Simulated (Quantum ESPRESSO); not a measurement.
HfBe2:

```
Hf Be
1.0
     3.77950    0.00000    0.00000
    -1.88975    3.27314    0.00000
     0.00000    0.00000    3.16996
Hf Be
1 2
Cartesian
  0.0000 0.0000 0.0000
  1.8898 1.0910 1.5850
  0.0000 2.1821 1.5850
```

The cell comes from a database or a generator and needn't be the stable form of this composition.

- Program: Quantum ESPRESSO 7.5
- Task: single point
- Functional: PBE
- Potentials or basis: SSSP 1.3 efficiency PBE
- Cutoff: 816 eV
- Density cutoff: 5987 eV
- k mesh: 8 × 8 × 8
- Occupations: fermi-dirac, width 0.05 eV
- Spin: no spin polarisation

On this cell: pressure 1.0 GPa; largest force under 0.003 eV/Å; band gap on the k mesh none (metal or under the smearing width).

The same run follows on a disturbed copy (atoms moved at random, drawn with an rms of 0.05 Å):

```
CELL_PARAMETERS angstrom
3.77950 0.00000 0.00000
-1.88975 3.27314 0.00000
0.00000 0.00000 3.16996
ATOMIC_POSITIONS crystal
Hf 0.99885 0.98827 0.99568
Be 0.65217 0.33146 0.49347
Be 0.32917 0.67454 0.49961
```

Question: What does the disturbed cell give?

Answer: The energy (extrapolated to zero smearing) moves by +10.1 meV/atom; pressure 1.2 GPa; largest force 0.657 eV/Å; band gap on the k mesh none (metal or under the smearing width).

Forces in eV/Å, atoms in the order of the input:
```
Hf  -0.519  0.401  0.022
Be   0.362  0.003  0.056
Be   0.157 -0.404 -0.078
```

Stress tensor (GPa, compression positive):
```
 1.48  0.18 -0.02
 0.18  1.10  0.02
-0.02  0.02  1.08
```

Time and hardware: of two timed runs behind this (PBE single point; inputs of 3 atoms), the shorter took 32 s of wall time and the longer 2.2 min, on one thread of Arm Neoverse V1. Launch command of the longer: `OMP_NUM_THREADS=1 pw.x -in pw.in > pw.out`. The hosts were shared with other jobs, which can slow a run.
